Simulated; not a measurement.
A run of the program is set up as follows.

Contents of input.yaml:

```yaml
crystal:
  lattice:
    - [4.9033745779, 0.0, 0.0]
    - [0.0, 4.9033745779, 0.0]
    - [0.0, 0.0, 4.9033745779]
  atoms:
    - { symbol: Ir, position: [0.0, 0.0, 0.0] }
    - { symbol: Ir, position: [0.0, 0.5, 0.5] }
    - { symbol: Ir, position: [0.5, 0.0, 0.5] }
    - { symbol: Ir, position: [0.5, 0.5, 0.0] }
    - { symbol: O, position: [0.34986536, 0.34986536, 0.34986536] }
    - { symbol: O, position: [0.65013464, 0.84986536, 0.15013464] }
    - { symbol: O, position: [0.15013464, 0.65013464, 0.84986536] }
    - { symbol: O, position: [0.84986536, 0.15013464, 0.65013464] }
    - { symbol: O, position: [0.65013464, 0.65013464, 0.65013464] }
    - { symbol: O, position: [0.34986536, 0.15013464, 0.84986536] }
    - { symbol: O, position: [0.84986536, 0.34986536, 0.15013464] }
    - { symbol: O, position: [0.15013464, 0.84986536, 0.34986536] }
hamiltonian:
  xc: lda
  pseudopotentials: { kind: paw }
kpoints:
  mp_grid: { grid: [5, 5, 5] }
scf:
  occupations: { method: fermi_dirac, width: 0.05 }
output:
  forces: true
  stress: true
  eigenvalues: true
relax:
  f_tol: 0.01
  max_steps: 40
  cell: { stress_tol: 0.05, p_target: 10.0 }
```

Potentials or basis: built-in PAW.

The run is started by

```console
$ dft run input.yaml --threads 4 --pin off --max-ram 11264MiB --backend cpu --events-out ev --progress --plain --runs-dir out
```

(1) What does it give for the band gap on the k mesh?

(2) Estimate the relaxed cell.

(3) What does it give for the space group after relaxing (to 0.05 Å)?

Results:

(1) none (metal or under the smearing width).

(2) a = 4.784 Å, b = 4.784 Å, c = 4.784 Å, α = 90.00°, β = 90.00°, γ = 90.00°.

(3) Pa-3 (No. 205).

Cost: a run of the LDA cell relaxation behind this (12 atoms in its input) took 9.9 s (wall time) on 4 threads of Arm Neoverse V2, with a peak memory of 0.5 GiB. The host was shared with other jobs. The program was a development build.
